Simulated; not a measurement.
## GdRh: pressure against volume scale

Periodic Kohn-Sham DFT of a crystal at fixed atoms, scaled to volume_scale times the given cell; pressure positive in compression, energy less spherical unpolarised free atoms, largest_vzz the field gradient of largest size among the nuclei. The results are calculated, by an electronic-structure code.

The cell before it is scaled or strained (space group Pm-3m, No. 221):
```
CELL_PARAMETERS angstrom
3.43500 0.00000 0.00000
0.00000 3.43500 0.00000
0.00000 0.00000 3.43500
ATOMIC_POSITIONS crystal
Gd 0.00000 0.00000 0.00000
Rh 0.50000 0.50000 0.50000
```

Settings of every row: method frozen-core PAW; functional PBE; relativity scalar; k mesh 11x11x11; filling fermi-dirac; smearing width 0.03 eV; wave cutoff 420 eV; paw set soft_2.

Atom:
| element | start moment (bohr magneton) |
| --- | --- |
| Gd | 7 |
| Rh | 0 |

Limits: no spin-orbit coupling on heavy atoms; open f shell, the state may not be the lowest; with one magnetic atom in the cell only parallel moments are possible.

| row | volume scale | V (Å³/atom) | pressure (GPa) |
| --- | --- | --- | --- |
| 1 | 0.9405 | 19.059 | 10.587 |
| 2 | 0.98 | 19.86 | ? |
| 3 | 1 | 20.265 | 2.605 |
| 4 | 1.02 | 20.67 | 0.432 |
| 5 | 1.06 | 21.481 | -3.289 |

Cell moment is 7.02 bohr magneton in every row.

Question: what pressure should row 2 give?

Worked fit of pressure. Take u = (V_r/V)^(2/3) − 1 with V_r = 20.468 Å³ an atom, which is twice the finite (Eulerian) strain; such expansions in the strain, on which the Birch-Murnaghan equation of state is built, carry the rest volume and the bulk modulus. The shown rows have u = 0.0487, 0.00667, -0.00653, -0.03169. Least squares give pressure = 1.4872 + 164.947 × u + 449.74 × u² GPa; a straight line predicts inner rows, each left out in turn, worse (root mean square 0.46 against 0.0054 GPa). The rows lie off it by 0.000, -0.002, 0.003, -0.001. The withheld row has u = 0.02031, so the fit gives 1.4872 + 164.947 × (0.02031) + 449.74 × (0.02031)² = 5.023 GPa.

The calculation gave 5.012 GPa. The fit lies 0.011 GPa (0.079 % of the column's range) above it; its largest miss of a shown row is 0.003 GPa.

Time and hardware: 5 timed runs behind this (inputs of 2 atoms) needed 12 to 24 s of wall time each (median 12 s), on one thread (processor not recorded). The program was a development build.
